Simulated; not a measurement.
LaOI (started from an entry of an open crystallographic database), relaxed with r2SCAN+rVV10. The symmetry is P4/nmm (No. 129, tetragonal); a = 4.152 Å, c = 9.128 Å in the conventional setting, 26.23 Å³ an atom. La has 4 O at 2.39 Å and 4 I at 3.48 Å; I has 4 La at 3.48 Å; O has 4 La at 2.39 Å.

The questions ask for values computed with an electronic-structure code on this geometry. Non-magnetic throughout; all numbers are computed.

(1) Is there a gap with r2SCAN, and of what kind?

(2) What does HSE06 give for the gap (4×4×2 mesh)?

(3) Estimate the gap with DDH-PBE0 on 4×4×2.

(4) Estimate the gap with PBE0 on 4×4×2.

(5) How strongly does the crystal screen a field with clamped ions (PBE)?

(6) What do these levels agree on?

Answers

(1) r2SCAN gives a direct gap of 3.75 eV at Γ.

(2) HSE06 gives a direct gap of 4.59 eV at Γ. The gap differs by +0.84 eV from r2SCAN's.

(3) The DDH-PBE0 gap is direct at Γ: 4.95 eV. The share of exact exchange is 0.205. The gap differs by +1.20 eV from r2SCAN's.

(4) PBE0 gives a direct gap of 5.31 eV at Γ. The gap differs by +1.56 eV from r2SCAN's.

(5) The clamped-ion dielectric constant comes out as 5.09 along x and y, 4.47 along z. Born charges, averaged over directions: La +4.12, I -1.26, O -2.85 e.

(6) r2SCAN covers 38 % of the step from PBE to HSE06. All these functionals give a gap of the same kind, direct.

The meshes of the hybrids are coarse, so their gaps aren't converged to the digits shown.

Run times: 11 timed runs behind this (inputs of 6 atoms) needed 8 s to 4.9 min of wall time each (median 88 s), on 2 threads of AMD EPYC 7R13 (Zen 3), plus one NVIDIA H100 GPU for 5 of the runs. Of these: PBE band structure, 13 s on 2 threads; PBE0 single point, 4.9 min on one NVIDIA H100 GPU, with 2 threads. The times give a sense of scale, and aren't a controlled comparison. The hosts were shared, and the program was a development build.
